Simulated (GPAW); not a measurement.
Here is a GPAW 26.7.0 calculation.

The input run.py:

```python
import spglib
from ase import Atoms
from ase.dft.bandgap import bandgap
from ase.io import read, write
from gpaw import GPAW

atoms = read('HgS.cif')
cell, positions, numbers = spglib.find_primitive(
    (atoms.cell[:], atoms.get_scaled_positions(), atoms.numbers), symprec=1e-4)
atoms = Atoms(numbers, cell=cell, scaled_positions=positions, pbc=True)

calc = GPAW(mode='fd',
            h=0.2,
            xc='PBE',
            kpts={'size': (6, 6, 6), 'gamma': True},
            occupations={'name': 'fermi-dirac', 'width': 0.05},
            nbands=18,
            convergence={'density': 1e-05, 'energy': 1e-05},
            maxiter=150,
            txt='gpaw.txt')
atoms.calc = calc
energy = atoms.get_potential_energy()
forces = atoms.get_forces()
calc.write('gs.gpw')
write('result.traj', atoms)
print(f'Energy: {energy:.6f} eV')
print('Forces (eV/A):')
print(forces.round(4))
print('Fermi level:', round(calc.get_fermi_level(), 4), 'eV')
print(f'Gap: {bandgap(calc)[0]:.4f} eV, direct: {bandgap(calc, direct=True)[0]:.4f} eV')

path = atoms.cell.bandpath('GXWKGLUWLK,UX', npoints=100, eps=1e-4)
bs_calc = calc.fixed_density(kpts=path, symmetry='off', nbands=30,
                             convergence={'bands': 'CBM+6.0', 'eigenstates': 1e-6}, txt='bands.txt')
bs = bs_calc.band_structure()
bs.write('bs.json')
print(f'Gap on the path: {bandgap(bs_calc)[0]:.4f} eV')
```

HgS.cif

```cif
data_HgS
_cell_length_a 5.85170000
_cell_length_b 5.85170000
_cell_length_c 5.85170000
_cell_angle_alpha 90.00000000
_cell_angle_beta 90.00000000
_cell_angle_gamma 90.00000000
_space_group_name_H-M_alt 'F-43m'
_space_group_name_Hall 'F -4 2 3'
_space_group_IT_number 216
loop_
_space_group_symop_operation_xyz
'x,y,z'
'y,-x,-z'
'-x,-y,z'
'-y,x,-z'
'x,-y,-z'
'y,x,z'
'-x,y,-z'
'-y,-x,z'
'z,x,y'
'-z,y,-x'
'z,-x,-y'
'-z,-y,x'
'-z,x,-y'
'z,y,x'
'-z,-x,y'
'z,-y,-x'
'y,z,x'
'-x,-z,y'
'-y,z,-x'
'x,-z,-y'
'-y,-z,x'
'x,z,y'
'y,-z,-x'
'-x,z,-y'
'x,y+1/2,z+1/2'
'y,-x+1/2,-z+1/2'
'-x,-y+1/2,z+1/2'
'-y,x+1/2,-z+1/2'
'x,-y+1/2,-z+1/2'
'y,x+1/2,z+1/2'
'-x,y+1/2,-z+1/2'
'-y,-x+1/2,z+1/2'
'z,x+1/2,y+1/2'
'-z,y+1/2,-x+1/2'
'z,-x+1/2,-y+1/2'
'-z,-y+1/2,x+1/2'
'-z,x+1/2,-y+1/2'
'z,y+1/2,x+1/2'
'-z,-x+1/2,y+1/2'
'z,-y+1/2,-x+1/2'
'y,z+1/2,x+1/2'
'-x,-z+1/2,y+1/2'
'-y,z+1/2,-x+1/2'
'x,-z+1/2,-y+1/2'
'-y,-z+1/2,x+1/2'
'x,z+1/2,y+1/2'
'y,-z+1/2,-x+1/2'
'-x,z+1/2,-y+1/2'
'x+1/2,y,z+1/2'
'y+1/2,-x,-z+1/2'
'-x+1/2,-y,z+1/2'
'-y+1/2,x,-z+1/2'
'x+1/2,-y,-z+1/2'
'y+1/2,x,z+1/2'
'-x+1/2,y,-z+1/2'
'-y+1/2,-x,z+1/2'
'z+1/2,x,y+1/2'
'-z+1/2,y,-x+1/2'
'z+1/2,-x,-y+1/2'
'-z+1/2,-y,x+1/2'
'-z+1/2,x,-y+1/2'
'z+1/2,y,x+1/2'
'-z+1/2,-x,y+1/2'
'z+1/2,-y,-x+1/2'
'y+1/2,z,x+1/2'
'-x+1/2,-z,y+1/2'
'-y+1/2,z,-x+1/2'
'x+1/2,-z,-y+1/2'
'-y+1/2,-z,x+1/2'
'x+1/2,z,y+1/2'
'y+1/2,-z,-x+1/2'
'-x+1/2,z,-y+1/2'
'x+1/2,y+1/2,z'
'y+1/2,-x+1/2,-z'
'-x+1/2,-y+1/2,z'
'-y+1/2,x+1/2,-z'
'x+1/2,-y+1/2,-z'
'y+1/2,x+1/2,z'
'-x+1/2,y+1/2,-z'
'-y+1/2,-x+1/2,z'
'z+1/2,x+1/2,y'
'-z+1/2,y+1/2,-x'
'z+1/2,-x+1/2,-y'
'-z+1/2,-y+1/2,x'
'-z+1/2,x+1/2,-y'
'z+1/2,y+1/2,x'
'-z+1/2,-x+1/2,y'
'z+1/2,-y+1/2,-x'
'y+1/2,z+1/2,x'
'-x+1/2,-z+1/2,y'
'-y+1/2,z+1/2,-x'
'x+1/2,-z+1/2,-y'
'-y+1/2,-z+1/2,x'
'x+1/2,z+1/2,y'
'y+1/2,-z+1/2,-x'
'-x+1/2,z+1/2,-y'
loop_
_atom_site_label
_atom_site_type_symbol
_atom_site_symmetry_multiplicity
_atom_site_Wyckoff_symbol
_atom_site_fract_x
_atom_site_fract_y
_atom_site_fract_z
_atom_site_occupancy
Hg1 Hg 4 a 0.0000000000 0.0000000000 0.0000000000 1
S1 S 4 c 0.2500000000 0.2500000000 0.2500000000 1
```

Potentials or basis: GPAW PAW data sets (gpaw-data 1.2.1), fd.

The run is started by

```bash
$ OMP_NUM_THREADS=1 python run.py
```

What does it give for the band gap along the path?

None (metal or under the smearing width).

Levels at the corners of the path, in eV from the Fermi level:
| point | band 9 | band 10 | band 11 | band 12 | band 13 | band 14 | band 15 | band 16 |
| --- | --- | --- | --- | --- | --- | --- | --- | --- |
| Γ | -6.36 | -0.38 | -0.04 | -0.04 | -0.04 | 5.97 | 5.97 | 5.97 |
| X | -5.91 | -4.87 | -2.38 | -2.38 | 3.29 | 3.39 | 8.49 | 10.22 |
| W | -5.57 | -5.14 | -2.86 | -2.38 | 3.90 | 5.26 | 6.72 | 7.83 |
| K | -5.69 | -5.10 | -2.92 | -1.93 | 3.39 | 4.69 | 8.09 | 8.47 |
| Γ | -6.36 | -0.38 | -0.04 | -0.04 | -0.04 | 5.97 | 5.97 | 5.97 |
| L | -5.93 | -5.50 | -1.02 | -1.02 | 1.66 | 6.71 | 6.71 | 6.90 |
| U | -5.69 | -5.10 | -2.92 | -1.93 | 3.39 | 4.69 | 8.09 | 8.47 |
| W | -5.57 | -5.14 | -2.86 | -2.38 | 3.90 | 5.26 | 6.72 | 7.83 |
| L | -5.93 | -5.50 | -1.02 | -1.02 | 1.66 | 6.71 | 6.71 | 6.90 |
| K | -5.69 | -5.10 | -2.92 | -1.93 | 3.39 | 4.69 | 8.09 | 8.47 |
| U | -5.69 | -5.10 | -2.92 | -1.93 | 3.39 | 4.69 | 8.09 | 8.47 |
| X | -5.91 | -4.87 | -2.38 | -2.38 | 3.29 | 3.39 | 8.49 | 10.22 |

Caveat: the real-space grid adds noise to forces; spin-orbit coupling is left out, which moves the levels of the heavy elements.

Timing: the PBE band structure behind this (2 atoms in its input) took 51 s of wall time on one thread of AMD EPYC 9R45 (Zen 5). The host was shared, so the time is rough.
